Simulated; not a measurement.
¹⁷O NMR of the central transition in LiPH₂O₃

Cell: a computed structure from the Materials Project (it need not be an observed phase), atoms as given.

Space group Pna2_1 (No. 33); a = 11.1758, b = 5.1351, c = 5.2601 Å.

| site | Wyckoff | site symmetry | x | y | z |
| --- | --- | --- | --- | --- | --- |
| Li | 4a | 1 | 0.4207 | 0.9811 | 0.2619 |
| H5 | 4a | 1 | 0.1606 | 0.9932 | 0.6187 |
| H9 | 4a | 1 | 0.6303 | 0.5654 | 0.1501 |
| P | 4a | 1 | 0.3446 | 0.6849 | 0.7449 |
| O17 | 4a | 1 | 0.4282 | 0.8841 | 0.6274 |
| O21 | 4a | 1 | 0.1238 | 0.1624 | 0.5418 |
| O22 | 4a | 1 | 0.2109 | 0.7342 | 0.7059 |

One atom of each set is listed.

Level of theory: DFT, r2SCAN, plane waves and PAW, scalar-relativistic, 500 eV cutoff, Γ-centred 2×5×4 k-points, Fermi–Dirac smearing 0.02 eV.

¹⁷O has I = 5/2 and Q = -25.58 mb (Pyykkö 2018); at 9.4 T its Larmor frequency is ν₀ = 54.3 MHz. Only the quadrupole interaction is simulated: positions count from each site's isotropic chemical shift, and J coupling is left out, as are shift anisotropy and dipolar coupling, which fast spinning averages.

Q: Simulate the second-order pattern (fast magic-angle spinning, Gaussian broadening 0.3 kHz) of site O17 (1 P at 1.52 Å, 2 Li at 1.96–1.99 Å).

A: The calculation gives C_Q = -5.10 MHz and η = 0.18, so ν_Q = 0.766 MHz and the centre of gravity lies at -53.7 ppm (-2.91 kHz).

offset (kHz), height and a bar:
```
   -7.559          0 
   -7.325          2 #
   -7.090          6 ##
   -6.855          7 ##
   -6.621          7 ##
   -6.386          8 ##
   -6.152          8 ##
   -5.917          8 ##
   -5.682          8 ##
   -5.448          9 ###
   -5.213          9 ###
   -4.979         20 ######
   -4.744         45 #############
   -4.509         63 ###################
   -4.275         86 ##########################
   -4.040         77 #######################
   -3.806         62 ###################
   -3.571         56 #################
   -3.336         53 ################
   -3.102         52 ################
   -2.867         52 ################
   -2.633         53 ################
   -2.398         55 #################
   -2.163         59 ##################
   -1.929         66 ####################
   -1.694         80 ########################
   -1.460        100 ##############################
   -1.225         86 ##########################
   -0.991         68 ####################
   -0.756         42 #############
   -0.521          8 ##
   -0.287          0
```

At O17 V_zz points along its shortest bond, to P (within 2°).

The largest force is 0.5 eV/Å, so the atoms aren't at the calculated equilibrium and relaxing them would move these values.

The run took 81 s of wall time (81 s of CPU time) and 1.2 GiB at its peak, on 1 thread of Intel Xeon Platinum 8488C (Sapphire Rapids) (x86_64; 16 cores open to the job, memory cap 2.5 GiB, no GPU), a shared host with a load of 0.3 a core.
